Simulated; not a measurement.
# CrAgS2 (R3m): settings compared

Aim: see how the results for CrAgS2 move with the level of theory and the settings. Levels: PBEsol, r2SCAN. Tasks: band structure, projected density of states.

All numbers are computed with an electronic-structure code; they aren't measurements. Logs are shortened: lines on timing, memory, paths and dates and some standing lists are left out, and cuts for length are marked.

## 1. The crystal as given

It takes space group R3m (No. 160, trigonal). Conventional cell: a = 3.497 Å, b = 3.497 Å, c = 20.481 Å, α = 90.00°, β = 90.00°, γ = 120.00°. Ag (site symmetry 3m) has 4 S at 2.36 to 2.71 Å as nearest neighbours. Around Cr (site symmetry 3m) lie 6 S at 2.39 to 2.45 Å. S (site symmetry 3m) is surrounded by 3 Cr at 2.45 Å and 3 Ag at 2.71 Å. S (site symmetry 3m) has 1 Ag at 2.36 Å and 3 Cr at 2.39 Å as nearest neighbours.

## 2. Band structure, PBEsol, collinear spin, ferromagnetic start

The input, input.yaml:

```yaml
crystal:
  lattice:
    - [1.7487, 1.0096124157, 6.827]
    - [-1.7487, 1.0096124157, 6.827]
    - [0.0, -2.0192248315, 6.827]
  atoms:
    - { symbol: Ag, position: [0.844, 0.844, 0.844] }
    - { symbol: Cr, position: [0.0, 0.0, 0.0], spin: 3.0 }
    - { symbol: S, position: [0.2659, 0.2659, 0.2659] }
    - { symbol: S, position: [0.7287, 0.7287, 0.7287] }
hamiltonian:
  xc: pbesol
  pseudopotentials: { kind: paw }
magnetization:
  spin_polarized: true
kpoints:
  mp_grid: { grid: [9, 9, 9] }
  band_path:
    path:
      - [[0.0, 0.0, 0.0], [0.5, 0.0, 0.0], [0.5, 0.1812466927, -0.1812466927]]
      - [[0.8187533073, 0.5, 0.1812466927], [0.5, 0.5, 0.5], [0.0, 0.0, 0.0], [0.3406233464, 0.0, -0.3406233464]]
      - [[0.6593766536, 0.3406233464, 0.0], [0.5, 0.5, 0.0], [0.6593766536, 0.6593766536, 0.1812466927], [0.5, 0.5, 0.5]]
      - [[0.5, 0.0, 0.0], [0.8187533073, 0.3406233464, 0.3406233464]]
    npoints: 14
scf:
  occupations: { method: fermi_dirac, width: 0.05 }
  n_extra_bands: 10
output:
  forces: true
  stress: true
  eigenvalues: true
  fatbands: false
  write_density: true
  write_potential: true
  elf: true
  volumetric_format: npy
```

Potentials or basis: built-in PAW.

Launch:

```sh
> dft run input.yaml --threads 2 --pin off --max-ram 5120MiB --backend cpu --events-out ev --progress --plain --runs-dir out
```

What it wrote:

```text
Warning: RAYON_NUM_THREADS=2 ignored (pool sized by the plan → 2); use --threads N
basis.fft_grid_basis auto: the FFT boxes are laid along the combinations [[1, -1, 0], [0, 1, 0], [0, -1, 1]] of the cell's own vectors, 3.497, 7.119 and 3.497 Å long. The dense box has 24×48×24 points. Along the cell's own vectors, as sized, it would have 48×48×48, 4.00 times as many. Of the 6 symmetry operations that the crystal satisfies within crystal.symmetry.tolerance (time reversal apart; of a slab, those that keep its plane) the dense box along the cell's own vectors carries 6, and the one as laid loses 4 of those. basis.fft_grid_basis: typed keeps the cell's own vectors: state it where this run's energies or levels are differenced outside the engine with another run's, or held beside a run that keeps those vectors. Those combinations have planes normal to reciprocal vector 3, as the cell's own vectors have. Each planar average written beside output.write_density, output.write_potential has a row for each plane of the box: 24. The volumetric files lie along those combinations, not along the cell's own vectors: a cube or XSF file states them, and fields.json those of NumPy files.
scf.n_extra_bands = 10 over 23 filled bands (N_el = 45.0): the run solves 33 bands
Engine: dft, aarch64-unknown-linux-gnu
Pseudopotentials: kind: paw
Pseudopotential: Ag, paw, valence charge 19, recommended cutoff 420 eV (normal), Ag.paw
Pseudopotential: Cr, paw, valence charge 14, recommended cutoff 420 eV (normal), Cr.paw
Pseudopotential: S, paw, valence charge 6, recommended cutoff 420 eV (normal), S.paw
Functional definition: PBEsol
  exchange = pbesol_x
  correlation = pbesol_c
Crystal: 4 atoms, lattice volume = 72.319 Å³
Basis set: ecut = 420 eV, 1415 PW (Γ), FFT grids on a1−a2, a2, −a2+a3, exchange–correlation on 48×96×48 points (8 copies of the dense FFT grid, shifted against one another)
Bands: 33, of which v1, the nominal top of the filled ones, is band 23 counted from 1 (22 counted from 0)
Symmetry: 6 space group operations
Space group: R3m (ITA 160), of the structure as read, at distance tolerance 4.2e-5 Å
Magnetic group: BNS 160.65 (UNI 1295), of the structure as read, at distance tolerance 4.2e-5 Å
k-points: 85 of 729 (time reversal used)
Non-local potential: Ag, projectors of the file, l = 0: 3, l = 1: 2, l = 2: 2, l = 3: 1
Non-local potential: Cr, projectors of the file, l = 0: 3, l = 1: 2, l = 2: 3, l = 3: 1
Non-local potential: S, projectors of the file, l = 0: 2, l = 1: 2, l = 2: 2
PAW form: soft (Blöchl's): semilocal exchange-correlation on the pseudo side does not see the compensation charge
PAW frozen core: Ag, regenerated for the run's functional, and the local potential with it (the file was generated under x = pbe(κ = 0.804, μ = 0.2195149727645171), c = pbe(β = 0.06672455060314922))
PAW frozen core: Cr, regenerated for the run's functional, and the local potential with it (the file was generated under x = pbe(κ = 0.804, μ = 0.2195149727645171), c = pbe(β = 0.06672455060314922))
PAW frozen core: S, regenerated for the run's functional, and the local potential with it (the file was generated under x = pbe(κ = 0.804, μ = 0.2195149727645171), c = pbe(β = 0.06672455060314922))
PAW one-centre angular grid: Ag, 590 points (default); XC on 64 Gauss nodes
PAW one-centre angular grid: Cr, 590 points (default); XC on 64 Gauss nodes
PAW one-centre angular grid: S, 110 points (default); XC on 64 Gauss nodes
Initial density: superposition of atomic densities (chi_scale 0.1, normalization cell, long waves kept (reshape's long-wave potential 0.20 eV rms))
Starting moments: Σ|m| = 3 μB on 1 of 4 sites
Initial wavefunctions: pseudopotential atomic-orbital guess
Functional: x = pbesol(κ = 0.804, μ = 0.12345679012345678), c = pbesol(β = 0.046)
SCF iter   1: F=—  HF=-12644.739770 eV  |F-HF|=—  |Δ(HF+E_count)|=         —  Δρ=4.01e-2 (↑4.01e-2 ↓3.55e-2)  dr2=1.03e1  dr2_m=2.23e-1  M=2.988 μB ∫|m|=3.166 μB  β_m=0.30  ethr=3.10e-3  ⟨swp⟩=5.3  Hψ=22738  notcnv=0  defer=13
[... 18 lines left out ...]
NSCF: frozen V_eff on 130 k-points
SCF converged after 13 iterations
Magnetization: 2.9999 μB (23.9999 up, 21.0001 down)
Absolute magnetization: 3.2638 μB (∫|ρ↑−ρ↓|, with the PAW one-centre terms)
Spin contamination: 0.0649 ħ² per cell (⟨S²⟩ above its minimum at these occupations)
Per-site moments (μB) at R_I (Å): [(0.0074070931221356644, 0.97410196125), (2.658392513729058, 0.9840914481897016), (-0.02007576520484891, 1.0091264239163968), (-0.058924166322132925, 0.97410196125)]
Free energy (F): -12643.054188 eV
Harris-Foulkes:  -12643.054188 eV  (|F-HF|=2.92e-9)
Internal energy: -12643.054121 eV  (E = F + TS)
E sigma→0 (E₀):  -12643.054155 eV
Entropy (-TS):   -0.000067 eV (-0.017 meV/atom)
Fermi energy:    10.501393 eV
--- Per-component energies (eV) ---
  E_band       = -582.397862
  E_kinetic    = 1082.056673
  E_local      = -5024.431342  (includes V_loc(G=0)·N_el)
  E_nonlocal   = 224.413998
  E_hartree    = 2191.863251
  E_xc         = -512.369926
  E_vxc        = -583.797895  (∫ρ·V_xc dr)
  E_paw        = -6173.556016  (= ΣΔE_a)
  E_vpaw       = -664.364211  (= ΣTr[D̂ρ^β])
  E_aug_tail   = 0.000663  (compensation charges beyond the density's cutoff)
  E_ewald      = -4431.638060
  E_core_change = 0.606637  (= ΣΔE_core)
  E_smearing   = -0.000067  (= −TS)
  E_closure    = 0.000000  (closes the sum)
  Σ components = -12643.054188   (vs F -12643.054188, Δ=0.00e0)
--- Forces (eV/Å), atoms counted from 1 ---
  atom   1  Ag    -0.00000000    -0.00000000     0.42357152
  atom   2  Cr     0.00000000     0.00000000    -0.08620490
  atom   3  S      0.00000000    -0.00000000     0.23689894
  atom   4  S      0.00000000     0.00000000    -0.57426936
  max |Σ_I F_I| component: 3.81e-6 eV/Å
--- Stress (GPa, compression-positive) ---
       -3.385026       0.000000       0.000000
        0.000000      -3.385026       0.000000
        0.000000       0.000000      -4.475584
  P = ⅓ Tr σ = -3.7485 GPa (-37.485 kbar)
--- Band table (eV; the first three rows and the last of 170) ---
  k-point 0 ↑: bands = ["-81.0548", "-62.2263", "-44.6458", "-44.5452", "-44.5452", "-33.7137", "-33.6781", "-33.6781", "-3.9879", "-2.5499", "3.6967", "5.4211", "6.0833", "6.0833", "6.4111", "6.4111", "6.7813", "6.7813", "8.7604", "8.8811", "8.8811", "9.0272", "9.9911", "9.9911", "12.1129", "12.3820", "12.3820", "15.6562", "17.7750", "18.2048", "18.2048", "19.9322", "20.1360"]
  k-point 1 ↑: bands = ["-81.0547", "-62.2261", "-44.6457", "-44.5464", "-44.5455", "-33.7132", "-33.6814", "-33.6789", "-3.8570", "-2.5051", "3.8476", "5.4632", "5.9854", "6.0860", "6.2198", "6.4228", "6.6128", "6.8514", "8.4819", "8.6790", "8.8849", "9.2179", "9.6880", "10.1125", "11.7892", "12.2595", "12.7064", "16.2765", "17.7591", "18.1785", "18.6339", "18.8798", "20.1501"]
  k-point 2 ↑: bands = ["-81.0546", "-62.2256", "-44.6453", "-44.5496", "-44.5464", "-33.7119", "-33.6898", "-33.6810", "-3.4931", "-2.3917", "4.2293", "5.3906", "5.5738", "5.9751", "6.0360", "6.4911", "6.5360", "6.9833", "7.5500", "8.4010", "8.8662", "9.3553", "9.7032", "10.1392", "11.1800", "12.0784", "13.4954", "16.3331", "17.2016", "18.2451", "18.7640", "19.5320", "19.8412"]
  k-point 84 ↓: bands = ["-81.0525", "-59.3187", "-44.6373", "-44.5468", "-44.5458", "-30.8887", "-30.7980", "-30.7950", "-3.6500", "-2.7323", "4.5549", "5.7881", "6.0430", "6.1794", "6.3945", "6.4689", "6.6731", "7.8534", "7.9429", "8.9037", "9.3153", "11.5373", "11.7916", "12.2970", "12.9631", "13.6238", "14.4183", "16.1281", "17.1493", "18.5319", "19.2575", "19.5439", "20.5838"]
```

rho_z.tsv:

```text
# z_ang	rho[e/angstrom^3]	rho_spin[e/angstrom^3]
# format = dft-planar-average/11
# lattice	1.748700000	1.009612416	6.827000000
# lattice	-1.748700000	1.009612416	6.827000000
# lattice	0.000000000	-2.019224831	6.827000000
# sites	4
# site	47	0.000000000	-0.000000000	17.285964000
# site	24	0.000000000	0.000000000	0.000000000
# site	16	0.000000000	-0.000000000	5.445897900
# site	16	0.000000000	-0.000000000	14.924504700
0.000000	1.142156e0	1.300352e-1
0.296640	9.697355e-1	1.220791e-1
0.593279	7.698491e-1	1.015627e-1
0.889919	5.821433e-1	7.637157e-2
1.186559	4.332538e-1	5.302838e-2
1.483199	3.310570e-1	3.463443e-2
[... 16 lines left out ...]
6.526074	1.291474e0	1.010741e-1
6.822714	1.253820e0	1.217457e-1
```

It took 51 s on 2 threads of Arm Neoverse V1, shared host; peak memory 0.58 GiB.

What came out:

- Free energy: -12643.0542 eV
- Pressure: -3.7 GPa
- Largest force: 0.574 eV/Å
- Band gap on the k mesh: 0.63 eV, indirect (least direct gap 0.78 eV)
- Band gap along the path: 0.60 eV, indirect (least direct gap 0.78 eV)
- Net moment: 3.00 μB per cell
- Absolute moment: 3.26 μB per cell
- Site moments: Ag +0.01; Cr +2.66; S -0.02, -0.06 μB

Forces on the atoms (eV/Å):
```
Ag   0.000  0.000  0.424
Cr   0.000  0.000 -0.086
S    0.000  0.000  0.237
S    0.000  0.000 -0.574
```

Levels at the corners of the path, in eV from the valence-band top:
Spin up:
| point | band 22 | band 23 | band 24 | band 25 | band 26 | band 27 |
| --- | --- | --- | --- | --- | --- | --- |
| Γ | -1.15 | -0.19 | -0.19 | 1.93 | 2.20 | 2.20 |
| L | -1.26 | -0.75 | -0.54 | 1.47 | 1.82 | 3.87 |
| B1 | -1.04 | -0.46 | -0.39 | 1.18 | 1.69 | 3.89 |
| B | -1.04 | -0.46 | -0.39 | 1.18 | 1.69 | 3.89 |
| Z | -0.56 | -0.56 | -0.44 | 2.42 | 2.42 | 3.70 |
| Γ | -1.15 | -0.19 | -0.19 | 1.93 | 2.20 | 2.20 |
| X | -1.05 | -0.45 | -0.37 | 1.14 | 1.68 | 3.88 |
| Q | -1.05 | -0.45 | -0.37 | 1.14 | 1.68 | 3.88 |
| F | -1.16 | -0.75 | -0.58 | 2.10 | 2.31 | 2.61 |
| P1 | -1.20 | -0.74 | -0.56 | 1.77 | 2.19 | 2.83 |
| Z | -0.56 | -0.56 | -0.44 | 2.42 | 2.42 | 3.70 |
| L | -1.26 | -0.75 | -0.54 | 1.47 | 1.82 | 3.87 |
| P | -1.20 | -0.74 | -0.56 | 1.77 | 2.19 | 2.83 |
Spin down:
| point | band 18 | band 19 | band 20 | band 21 | band 22 | band 23 | band 24 | band 25 |
| --- | --- | --- | --- | --- | --- | --- | --- | --- |
| Γ | -2.68 | -1.41 | -0.19 | -0.19 | 1.02 | 1.31 | 1.31 | 2.53 |
| L | -2.66 | -2.49 | -1.80 | -1.44 | 0.87 | 2.20 | 2.35 | 2.96 |
| B1 | -2.97 | -2.66 | -1.79 | -1.57 | 1.70 | 2.01 | 2.24 | 2.49 |
| B | -2.97 | -2.66 | -1.79 | -1.57 | 1.70 | 2.01 | 2.24 | 2.49 |
| Z | -2.37 | -2.37 | -0.57 | -0.57 | 1.32 | 1.32 | 1.96 | 3.56 |
| Γ | -2.68 | -1.41 | -0.19 | -0.19 | 1.02 | 1.31 | 1.31 | 2.53 |
| X | -2.86 | -2.76 | -1.77 | -1.60 | 1.70 | 2.06 | 2.21 | 2.46 |
| Q | -2.86 | -2.76 | -1.77 | -1.60 | 1.70 | 2.06 | 2.21 | 2.46 |
| F | -2.23 | -2.18 | -1.93 | -1.59 | 0.60 | 2.24 | 2.39 | 3.06 |
| P1 | -2.37 | -2.15 | -1.78 | -1.66 | 0.65 | 2.24 | 2.35 | 2.98 |
| Z | -2.37 | -2.37 | -0.57 | -0.57 | 1.32 | 1.32 | 1.96 | 3.56 |
| L | -2.66 | -2.49 | -1.80 | -1.44 | 0.87 | 2.20 | 2.35 | 2.96 |
| P | -2.37 | -2.15 | -1.78 | -1.66 | 0.65 | 2.24 | 2.35 | 2.98 |

Caveat: a cell with one magnetic atom can't hold antiferromagnetic order, which such compounds often take; the PAW data sets come from PBE, with cores solved anew for the run's functional, which leaves a small shift of forces and pressure. Expect the measured gap to be larger: semilocal functionals such as PBEsol lack the derivative discontinuity.

(Part 1 of 2 ends here.)
